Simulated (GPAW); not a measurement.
# AlCu (Pm-3m) in GPAW: further runs

The runs below take AlCu through relaxation of cell and atoms, with PBEsol.

All numbers are computed with GPAW 26.7.0; they aren't measurements. Logs are shortened: lines on timing, memory, paths and dates and some standing lists are left out, and cuts for length are marked. The log counts tension as positive stress, the text compression.

## 1. The crystal as given

It takes space group Pm-3m (No. 221, cubic). Conventional cell: a = 2.998 Å, b = 2.998 Å, c = 2.998 Å, α = 90.00°, β = 90.00°, γ = 90.00°. Cu (site symmetry m-3m) has 8 Al at 2.60 Å as nearest neighbours. Al (site symmetry m-3m) is surrounded by 8 Cu at 2.60 Å.

The cell comes from a database or a generator and needn't be the stable form of this composition.

## 2. Relaxation of cell and atoms, PBEsol

Contents of run.py:

```python
from ase import Atoms
from ase.filters import FrechetCellFilter
from ase.io import write
from ase.optimize import BFGS
from gpaw import GPAW, PW, setup_paths

setup_paths.insert(0, '.')

atoms = Atoms(['Cu', 'Al'],
              cell=[[2.997509, 0.0, 0.0],
                    [0.0, 2.997509, 0.0],
                    [0.0, 0.0, 2.997509]],
              scaled_positions=[[0.5, 0.5, 0.5],
                                [0.0, 0.0, 0.0]],
              pbc=True)

calc = GPAW(mode=PW(600),
            xc='PBEsol',
            kpts={'size': (9, 9, 9), 'gamma': True},
            occupations={'name': 'fermi-dirac', 'width': 0.05},
            nbands=17,
            convergence={'density': 1e-05, 'forces': 0.0001},
            maxiter=150,
            txt='gpaw.txt')
atoms.calc = calc
opt = BFGS(FrechetCellFilter(atoms), trajectory='relax.traj', logfile='-')
done = opt.run(fmax=0.02, steps=60)
calc.write('gs.gpw')
write('result.traj', atoms)
print('Converged:', done)
print('Cell:', atoms.cell.cellpar().round(4))
print('Volume:', round(atoms.get_volume(), 4))
print(atoms.get_scaled_positions().round(5))
```

Potentials or basis: PAW data sets generated in the run's folder for this functional, pw.

Command:

```bash
$ gpaw-setup -f PBEsol Al Cu
$ OMP_NUM_THREADS=1 python run.py
```

gpaw.txt:

```text
__  _  _
 | _ |_)|_||  |
 |__||  | ||/\| - 26.7.0

Input parameters:
  mode=PW(ecut=600.0),
  convergence={'density': 1e-05, 'forces': 0.0001},
  kpts=MonkhorstPack(size=(9, 9, 9), gamma=True),
  maxiter=150,
  nbands=17,
  occupations=Occupations(name='fermi-dirac', width=0.05),
  xc=XC(name='PBEsol')

Diagonalizing LCAO Hamiltonian
Converting LCAO to pw mode
   .------.
  /|      |
 * |      |
 | | Cu   |
 | .------.
 |/      /
 Al-----*

Atoms  # Å, Bohr magnetons
|   | symbol |        x |        y |        z |    initial magnetic moments |
|---|--------|----------|----------|----------|-----------------------------|
| 0 |     Cu | 1.498754 | 1.498754 | 1.498754 | ( 0.0000,  0.0000,  0.0000) |
| 1 |     Al | 0.000000 | 0.000000 | 0.000000 | ( 0.0000,  0.0000,  0.0000) |

Unit cell  # Å
| periodic |        x |        y |        z |  lengths |    angles |
|----------|----------|----------|----------|----------|-----------|
|      yes | 2.997509 | 0.000000 | 0.000000 | 2.997509 | 90.000000 |
|      yes | 0.000000 | 2.997509 | 0.000000 | 2.997509 | 90.000000 |
|      yes | 0.000000 | 0.000000 | 2.997509 | 2.997509 | 90.000000 |

Number of symmetries: 48
Symmetry operations  # r_c * U_cc + t_c -> r_c
|    | kind |            matrix            |
|----|------|------------------------------|
|  0 |  E   |  1, 0, 0,  0, 1, 0,  0, 0, 1 |
|  1 |  σ   |  1, 0, 0,  0, 1, 0,  0, 0,-1 |
|  2 |  σ   |  1, 0, 0,  0, 0, 1,  0, 1, 0 |
|  3 |  C4  |  1, 0, 0,  0, 0, 1,  0,-1, 0 |
|  4 |  C4  |  1, 0, 0,  0, 0,-1,  0, 1, 0 |
|  5 |  σ   |  1, 0, 0,  0, 0,-1,  0,-1, 0 |
|  6 |  σ   |  1, 0, 0,  0,-1, 0,  0, 0, 1 |
|  7 |  C2  |  1, 0, 0,  0,-1, 0,  0, 0,-1 |
|  8 |  σ   |  0, 1, 0,  1, 0, 0,  0, 0, 1 |
|  9 |  C2  |  0, 1, 0,  1, 0, 0,  0, 0,-1 |
| 10 |  C3  |  0, 1, 0,  0, 0, 1,  1, 0, 0 |
| 11 |  S6  |  0, 1, 0,  0, 0, 1, -1, 0, 0 |
| 12 |  S6  |  0, 1, 0,  0, 0,-1,  1, 0, 0 |
| 13 |  C3  |  0, 1, 0,  0, 0,-1, -1, 0, 0 |
[... 168 lines left out ...]
SCF iterations
|iter     | |      energy | eigst |  dens |force |
|---------|-|-------------|-------|-------|------|
|iter:   1| |  -10.810838 | +0.38 |       |      |
|iter:   2| |   -9.561754 | -1.89 | -0.73 |      |
|iter:   3| |   -8.675991 | -1.48 | -0.90 |      |
|iter:   4| |   -8.630745 | -3.06 | -1.33 |      |
|iter:   5| |   -8.604772 | -2.92 | -1.53 |      |
|iter:   6| |   -8.603532 | -4.38 | -2.49 |      |
|iter:   7| |   -8.603516c| -4.86 | -2.92 |      |
|iter:   8| |   -8.603511c| -6.14 | -3.43 |      |
|iter:   9| |   -8.603512c| -7.37 | -4.24 |      |
|iter:  10| |   -8.603512c| -7.59c| -4.80 |      |
|iter:  11| |   -8.603512c| -8.52c| -5.32c|      |
|iter:  12| |   -8.603512c| -9.18c| -6.11c|-24.86c|

Converged in 12 steps
Energy contributions relative to reference atoms: (reference = -51574.608217)

Energy contributions:
  Kinetic:         -13.631766
  Coulomb:          12.512893
  Zero:              0.060438
  External:          0.000000
  Xc:               -7.541356
  Entropy:          -0.007442
  Spinorbit:         0.000000
  ----------------------------
  Free energy:      -8.607233
  Extrapolated:     -8.603512
[... 11 lines left out ...]
|          4 |         4.774 |     2.000 |
|          5 |         4.774 |     2.000 |
|          6 |        12.480 |     0.000 |
|          7 |        12.480 |     0.000 |
|          8 |        12.480 |     0.000 |
|          9 |        14.980 |     0.000 |
|         10 |        14.980 |     0.000 |
|         11 |        18.621 |     0.000 |
|         12 |        27.065 |     0.000 |
|         13 |        27.065 |     0.000 |
|        ... |               |           |
|         16 |        29.364 |     0.000 |

No gap
No difference between direct/indirect transitions

Stress tensor  # eV/Ang^3
|        x |        y |        z |
|----------|----------|----------|
| 0.023916 | 0.000000 | 0.000000 |
| 0.000000 | 0.023916 | 0.000000 |
| 0.000000 | 0.000000 | 0.023916 |

Forces  # eV/Ang
|        x |       y |       z |
|----------|---------|---------|
| -0.00000 | 0.00000 | 0.00000 |  # Cu   0
| -0.00000 | 0.00000 | 0.00000 |  # Al   1

Interpolating wave functions to new cell
   .------.
  /|      |
 * |      |
 | | Cu   |
 | .------.
 |/      /
 Al-----*

Atoms  # Å, Bohr magnetons
|   | symbol |         x |        y |        z |    initial magnetic moments |
|---|--------|-----------|----------|----------|-----------------------------|
| 0 |     Cu |  1.495311 | 1.495311 | 1.495311 | ( 0.0000,  0.0000,  0.0000) |
| 1 |     Al | -0.000000 | 0.000000 | 0.000000 | ( 0.0000,  0.0000,  0.0000) |

Unit cell  # Å
| periodic |        x |        y |        z |  lengths |    angles |
|----------|----------|----------|----------|----------|-----------|
|      yes | 2.990621 | 0.000000 | 0.000000 | 2.990621 | 90.000000 |
|      yes | 0.000000 | 2.990621 | 0.000000 | 2.990621 | 90.000000 |
|      yes | 0.000000 | 0.000000 | 2.990621 | 2.990621 | 90.000000 |

Number of symmetries: 48
Symmetry operations  # r_c * U_cc + t_c -> r_c
|    | kind |            matrix            |
|----|------|------------------------------|
|  0 |  E   |  1, 0, 0,  0, 1, 0,  0, 0, 1 |
|  1 |  σ   |  1, 0, 0,  0, 1, 0,  0, 0,-1 |
|  2 |  σ   |  1, 0, 0,  0, 0, 1,  0, 1, 0 |
|  3 |  C4  |  1, 0, 0,  0, 0, 1,  0,-1, 0 |
|  4 |  C4  |  1, 0, 0,  0, 0,-1,  0, 1, 0 |
|  5 |  σ   |  1, 0, 0,  0, 0,-1,  0,-1, 0 |
|  6 |  σ   |  1, 0, 0,  0,-1, 0,  0, 0, 1 |
|  7 |  C2  |  1, 0, 0,  0,-1, 0,  0, 0,-1 |
|  8 |  σ   |  0, 1, 0,  1, 0, 0,  0, 0, 1 |
|  9 |  C2  |  0, 1, 0,  1, 0, 0,  0, 0,-1 |
| 10 |  C3  |  0, 1, 0,  0, 0, 1,  1, 0, 0 |
| 11 |  S6  |  0, 1, 0,  0, 0, 1, -1, 0, 0 |
| 12 |  S6  |  0, 1, 0,  0, 0,-1,  1, 0, 0 |
| 13 |  C3  |  0, 1, 0,  0, 0,-1, -1, 0, 0 |
[... 168 lines left out ...]
SCF iterations
|iter     | |      energy | eigst |  dens |force |
|---------|-|-------------|-------|-------|------|
|iter:   1| |   -8.609103 | -3.48 |       |      |
|iter:   2| |   -8.608326 | -5.13 | -2.32 |      |
|iter:   3| |   -8.607444c| -4.36 | -2.43 |      |
|iter:   4| |   -8.607428c| -6.09 | -2.99 |      |
|iter:   5| |   -8.607419c| -5.34 | -3.13 |      |
|iter:   6| |   -8.607420c| -7.81c| -4.14 |      |
|iter:   7| |   -8.607420c| -7.70c| -4.34 |      |
|iter:   8| |   -8.607420c| -8.52c| -5.04c|      |
|iter:   9| |   -8.607420c| -8.53c| -5.37c|-24.33c|

Converged in 9 steps
Energy contributions relative to reference atoms: (reference = -51574.608217)

Energy contributions:
  Kinetic:         -13.230833
  Coulomb:          12.215841
  Zero:              0.060895
  External:          0.000000
  Xc:               -7.649616
  Entropy:          -0.007414
  Spinorbit:         0.000000
  ----------------------------
  Free energy:      -8.611127
  Extrapolated:     -8.607420
[... 11 lines left out ...]
|          4 |         4.833 |     2.000 |
|          5 |         4.833 |     2.000 |
|          6 |        12.581 |     0.000 |
|          7 |        12.581 |     0.000 |
|          8 |        12.581 |     0.000 |
|          9 |        15.073 |     0.000 |
|         10 |        15.073 |     0.000 |
|         11 |        18.804 |     0.000 |
|         12 |        27.216 |     0.000 |
|         13 |        27.216 |     0.000 |
|        ... |               |           |
|         16 |        29.575 |     0.000 |

No gap
No difference between direct/indirect transitions

Stress tensor  # eV/Ang^3
|        x |        y |        z |
|----------|----------|----------|
| 0.019268 | 0.000000 | 0.000000 |
| 0.000000 | 0.019268 | 0.000000 |
| 0.000000 | 0.000000 | 0.019268 |

Forces  # eV/Ang
|       x |       y |        z |
|---------|---------|----------|
| 0.00000 | 0.00000 | -0.00000 |  # Cu   0
| 0.00000 | 0.00000 |  0.00000 |  # Al   1

Interpolating wave functions to new cell

           Cu

       Al

Atoms  # Å, Bohr magnetons
|   | symbol |         x |         y |         z |    initial magnetic moments |
|---|--------|-----------|-----------|-----------|-----------------------------|
| 0 |     Cu |  1.481606 |  1.481606 |  1.481606 | ( 0.0000,  0.0000,  0.0000) |
| 1 |     Al | -0.000000 | -0.000000 | -0.000000 | ( 0.0000,  0.0000,  0.0000) |

Unit cell  # Å
| periodic |         x |         y |        z |  lengths |    angles |
|----------|-----------|-----------|----------|----------|-----------|
|      yes |  2.963212 | -0.000000 | 0.000000 | 2.963212 | 90.000000 |
|      yes | -0.000000 |  2.963212 | 0.000000 | 2.963212 | 90.000000 |
|      yes | -0.000000 |  0.000000 | 2.963212 | 2.963212 | 90.000000 |

Number of symmetries: 48
Symmetry operations  # r_c * U_cc + t_c -> r_c
|    | kind |            matrix            |
|----|------|------------------------------|
|  0 |  E   |  1, 0, 0,  0, 1, 0,  0, 0, 1 |
|  1 |  σ   |  1, 0, 0,  0, 1, 0,  0, 0,-1 |
|  2 |  σ   |  1, 0, 0,  0, 0, 1,  0, 1, 0 |
|  3 |  C4  |  1, 0, 0,  0, 0, 1,  0,-1, 0 |
|  4 |  C4  |  1, 0, 0,  0, 0,-1,  0, 1, 0 |
|  5 |  σ   |  1, 0, 0,  0, 0,-1,  0,-1, 0 |
|  6 |  σ   |  1, 0, 0,  0,-1, 0,  0, 0, 1 |
|  7 |  C2  |  1, 0, 0,  0,-1, 0,  0, 0,-1 |
|  8 |  σ   |  0, 1, 0,  1, 0, 0,  0, 0, 1 |
|  9 |  C2  |  0, 1, 0,  1, 0, 0,  0, 0,-1 |
| 10 |  C3  |  0, 1, 0,  0, 0, 1,  1, 0, 0 |
| 11 |  S6  |  0, 1, 0,  0, 0, 1, -1, 0, 0 |
| 12 |  S6  |  0, 1, 0,  0, 0,-1,  1, 0, 0 |
| 13 |  C3  |  0, 1, 0,  0, 0,-1, -1, 0, 0 |
[... 168 lines left out ...]
SCF iterations
|iter     | |      energy | eigst |  dens |force |
|---------|-|-------------|-------|-------|------|
|iter:   1| |   -8.640725 | -2.34 |       |      |
|iter:   2| |   -8.628197 | -3.94 | -1.71 |      |
|iter:   3| |   -8.614290 | -3.18 | -1.83 |      |
|iter:   4| |   -8.614050 | -4.88 | -2.39 |      |
|iter:   5| |   -8.613965c| -4.11 | -2.53 |      |
|iter:   6| |   -8.613970c| -6.61 | -3.54 |      |
|iter:   7| |   -8.613972c| -6.48 | -3.73 |      |
|iter:   8| |   -8.613972c| -8.25c| -4.43 |      |
|iter:   9| |   -8.613972c| -8.69c| -4.74 |      |
|iter:  10| |   -8.613972c| -9.65c| -5.84c|      |
|iter:  11| |   -8.613972c|-10.57c| -6.45c|-25.39c|

Converged in 11 steps
Energy contributions relative to reference atoms: (reference = -51574.608217)

Energy contributions:
  Kinetic:         -11.516289
  Coulomb:          10.938611
  Zero:              0.062769
  External:          0.000000
  Xc:               -8.095482
  Entropy:          -0.007165
  Spinorbit:         0.000000
  ----------------------------
  Free energy:      -8.617554
  Extrapolated:     -8.613972
[... 11 lines left out ...]
|          4 |         5.072 |     2.000 |
|          5 |         5.072 |     2.000 |
|          6 |        12.991 |     0.000 |
|          7 |        12.991 |     0.000 |
|          8 |        12.991 |     0.000 |
|          9 |        15.454 |     0.000 |
|         10 |        15.454 |     0.000 |
|         11 |        19.549 |     0.000 |
|         12 |        27.826 |     0.000 |
|         13 |        27.826 |     0.000 |
|        ... |               |           |
|         16 |        30.433 |     0.000 |

No gap
No difference between direct/indirect transitions

Stress tensor  # eV/Ang^3
|         x |         y |         z |
|-----------|-----------|-----------|
| -0.001008 |  0.000000 | -0.000000 |
|  0.000000 | -0.001008 |  0.000000 |
| -0.000000 |  0.000000 | -0.001008 |

Forces  # eV/Ang
|        x |       y |       z |
|----------|---------|---------|
| -0.00000 | 0.00000 | 0.00000 |  # Cu   0
|  0.00000 | 0.00000 | 0.00000 |  # Al   1

# Writing to gs.gpw (mode='')
```

Wall time 45 s (1 thread of AMD EPYC 7R43 (Zen 3), shared host); peak memory 0.16 GiB.

Results:

| Property | Result |
| --- | --- |
| Free energy | -8.6176 eV |
| Relaxed volume | 13.01 Å³/atom |
| Relaxed cell | a = 2.963 Å, b = 2.963 Å, c = 2.963 Å, α = 90.00°, β = 90.00°, γ = 90.00° |
| Space group after relaxing (to 0.05 Å) | Pm-3m (No. 221) |
| Energy gained by relaxing | 5.2 meV/atom |
| Ionic steps | 3 |
| Pressure after relaxing | 0.2 GPa |
| Band gap on the k mesh | none (metal or under the smearing width) |

Step by step:
| step | energy change (eV) | largest force (eV/Å) | pressure (GPa) | volume (Å³) |
| --- | --- | --- | --- | --- |
| 1 | 0.0000 | 0.0000 | -3.83 | 26.93 |
| 2 | -0.0039 | 0.0000 | -3.09 | 26.75 |
| 3 | -0.0105 | 0.0000 | 0.16 | 26.02 |

Final structure:
```
Cu Al
1.0
     2.96321    0.00000    0.00000
     0.00000    2.96321    0.00000
     0.00000    0.00000    2.96321
Cu Al
1 1
Direct
  0.50000 0.50000 0.50000
  0.00000 0.00000 0.00000
```

Caveat: with these Cu and Au data sets, volumes or pressures lay over 1.5 % or 2 GPa off other programs in two to four cells of ten; the real-space grid changes only in steps as the cell moves.

## 3. Relaxation of cell and atoms, PBEsol, target pressure 2 GPa, at which the enthalpy is minimised

Edit run.py of step 2 so:

```diff
@@ -4,2 +4,3 @@
 from ase.optimize import BFGS
+from ase.units import GPa
 from gpaw import GPAW, PW, setup_paths
@@ -25,3 +26,3 @@
 atoms.calc = calc
-opt = BFGS(FrechetCellFilter(atoms), trajectory='relax.traj', logfile='-')
+opt = BFGS(FrechetCellFilter(atoms, scalar_pressure=2 * GPa), trajectory='relax.traj', logfile='-')
 done = opt.run(fmax=0.02, steps=60)
```

Potentials or basis: PAW data sets generated in the run's folder for this functional, pw.

Command:

```bash
$ gpaw-setup -f PBEsol Al Cu
$ OMP_NUM_THREADS=1 python run.py
```

Wall time 54 s (1 thread of AMD EPYC 7R43 (Zen 3), shared host); peak memory 0.18 GiB.

Results (log left out):

| Item | Value |
| --- | --- |
| Free energy | -8.6149 eV |
| Relaxed volume | 12.83 Å³/atom |
| Relaxed cell | a = 2.949 Å, b = 2.949 Å, c = 2.949 Å, α = 90.00°, β = 90.00°, γ = 90.00° |
| Space group after relaxing (to 0.05 Å) | Pm-3m (No. 221) |
| Energy change on relaxing (the enthalpy is what falls) | -4.0 meV/atom |
| Ionic steps | 4 |
| Pressure after relaxing | 2.0 GPa |
| Band gap on the k mesh | none (metal or under the smearing width) |

Step by step:
| step | energy change (eV) | largest force (eV/Å) | pressure (GPa) | volume (Å³) |
| --- | --- | --- | --- | --- |
| 1 | 0.0000 | 0.0000 | -3.83 | 26.93 |
| 2 | -0.0056 | 0.0000 | -2.69 | 26.65 |
| 3 | -0.0069 | 0.0000 | 2.36 | 25.59 |
| 4 | -0.0079 | 0.0000 | 1.98 | 25.66 |

Final structure:
```
Cu Al
1.0
     2.94944    0.00000    0.00000
     0.00000    2.94944    0.00000
     0.00000    0.00000    2.94944
Cu Al
1 1
Direct
  0.50000 0.50000 0.50000
  0.00000 0.00000 0.00000
```

Levels at points of the mesh, in eV from the Fermi level:
```
           k point  band 4  band 5  band 6  band 7  band 8  band 9  band 10  band 11
(0.00, 0.00, 0.00)   -3.98   -3.98   -3.98    4.02    4.02    4.02     6.47     6.47
```

Caveat: with these Cu and Au data sets, volumes or pressures lay over 1.5 % or 2 GPa off other programs in two to four cells of ten; the real-space grid changes only in steps as the cell moves.

## 4. Relaxation of cell and atoms, PBEsol, target pressure 5 GPa, at which the enthalpy is minimised

Edit run.py of step 3 so:

```diff
@@ -26,3 +26,3 @@
 atoms.calc = calc
-opt = BFGS(FrechetCellFilter(atoms, scalar_pressure=2 * GPa), trajectory='relax.traj', logfile='-')
+opt = BFGS(FrechetCellFilter(atoms, scalar_pressure=5 * GPa), trajectory='relax.traj', logfile='-')
 done = opt.run(fmax=0.02, steps=60)
```

Command:

```bash
$ gpaw-setup -f PBEsol Al Cu
$ OMP_NUM_THREADS=1 python run.py
```

Run time: 54 s. Hardware: 1 thread of AMD EPYC 7R43 (Zen 3), shared host; peak memory 0.18 GiB.

It converged, with:

```yaml
Free_energy: -8.6032 eV
Relaxed_volume: 12.56 Å³/atom
Relaxed_cell: a = 2.929 Å, b = 2.929 Å, c = 2.929 Å, α = 90.00°, β = 90.00°, γ = 90.00°
Space_group_after_relaxing_to_0.05_Å: Pm-3m (No. 221)
Energy_change_on_relaxing_the_enthalpy_is_what_falls: +1.8 meV/atom
Ionic_steps: 4
Pressure_after_relaxing: 4.9 GPa
Band_gap_on_the_k_mesh: none (metal or under the smearing width)
```

The path:
```tsv
step	energy change (eV)	largest force (eV/Å)	pressure (GPa)	volume (Å³)
1	0.0000	0.0000	-3.83	26.93
2	-0.0077	0.0000	-2.08	26.51
3	0.0085	0.0000	5.81	24.98
4	0.0036	0.0000	4.94	25.13
```

Final structure:
```yaml
crystal:
  lattice:
    - [2.92894, 0.00000, 0.00000]
    - [0.00000, 2.92894, 0.00000]
    - [0.00000, 0.00000, 2.92894]
  atoms:
    - { symbol: Cu, position: [0.50000, 0.50000, 0.50000] }
    - { symbol: Al, position: [0.00000, 0.00000, 0.00000] }
```

Levels at points of the mesh, in eV from the Fermi level:
```tsv
k point	band 3	band 4	band 5	band 6	band 7	band 8	band 9	band 10	band 11	band 12
(0.00, 0.00, 0.00)	-5.21	-4.06	-4.06	-4.06	4.08	4.08	4.08	6.50	6.50	11.07
```

Caveat: with these Cu and Au data sets, volumes or pressures lay over 1.5 % or 2 GPa off other programs in two to four cells of ten; the real-space grid changes only in steps as the cell moves.

(Part 1 of 2 ends here.)
